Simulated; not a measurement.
# A series in volume scale on CaAlSiH

Free energy against uniform scaling of the volume at fixed shape and fractions; periodic cell, basis, potentials, k mesh and filling as listed. The results are calculated, by an electronic-structure code.

The cell before it is scaled or strained (space group P3m1, No. 156):
```
cell vectors (Å)
   4.1433     0.0000     0.0000
  -2.0716     3.5882     0.0000
   0.0000     0.0000     4.6982
atoms (fractions of the cell vectors)
Ca  0.00000  0.00000  0.99992
Al  0.66667  0.33333  0.45711
Si  0.33333  0.66667  0.56589
H   0.66667  0.33333  0.08378
```

Settings of every row: functional PBE; dispersion none; potentials PAW; wave cutoff 500 eV; density cutoff 2000 eV; k mesh 5x5x4; k shift 0x0x0; occupations fermi dirac; smearing width 0.1 eV; spin none.

Limits: the cell comes from a prototype or a list of computed structures and needn't be the stable phase.

| row | volume scale | V (Å³/atom) | energy above lowest point (meV/atom) |
| --- | --- | --- | --- |
| 1 | 0.94 | 16.414 | 13.9 |
| 2 | 0.96 | 16.764 | 5.9 |
| 3 | 0.98 | 17.113 | 1.4 |
| 4 | 1 | 17.462 | 0 |
| 5 | 1.02 | 17.811 | 1.4 |
| 6 | 1.04 | 18.161 | ? |
| 7 | 1.06 | 18.51 | 11.6 |

Question: what energy above lowest point should row 6 give?

Worked fit of energy above lowest point. Take u = (V_r/V)^(2/3) − 1 with V_r = 17.288 Å³ an atom, which is twice the finite (Eulerian) strain; such expansions in the strain, on which the Birch-Murnaghan equation of state is built, carry the rest volume and the bulk modulus. The shown rows have u = 0.03519, 0.02073, 0.00681, -0.00665, -0.01967, -0.04451. Least squares give energy above lowest point = 0.33 + 103.4 × u + 8015 × u² meV/atom; a straight line predicts inner rows, each left out in turn, worse (root mean square 5 against 0.012 meV/atom). All shown rows lie on it to the printed digit. Its lowest point lies at u = -0.0065, or V = 17.46 Å³ an atom, and the curvature there gives the bulk modulus at fixed shape and fractions, B = (4/9)(1 + u)² E″(u)/V = 64.5 GPa. Letting shape and atoms relax would as a rule lower it, by much in layered, chain or molecular crystals. The withheld row has u = -0.03231, so the fit gives 0.33 + 103.4 × (-0.03231) + 8015 × (-0.03231)² = 5.4 meV/atom.

The calculation gave 5.3 meV/atom. The fit lies 0.1 meV/atom (1.9 % of the value, 0.72 % of the column's range) above it, one unit of the last digit.

Run times: 7 timed runs behind this (inputs of 4 atoms) took 1.7 to 2.8 s of wall time each (median 2 s), on one thread (processor not recorded). The program was a development build.
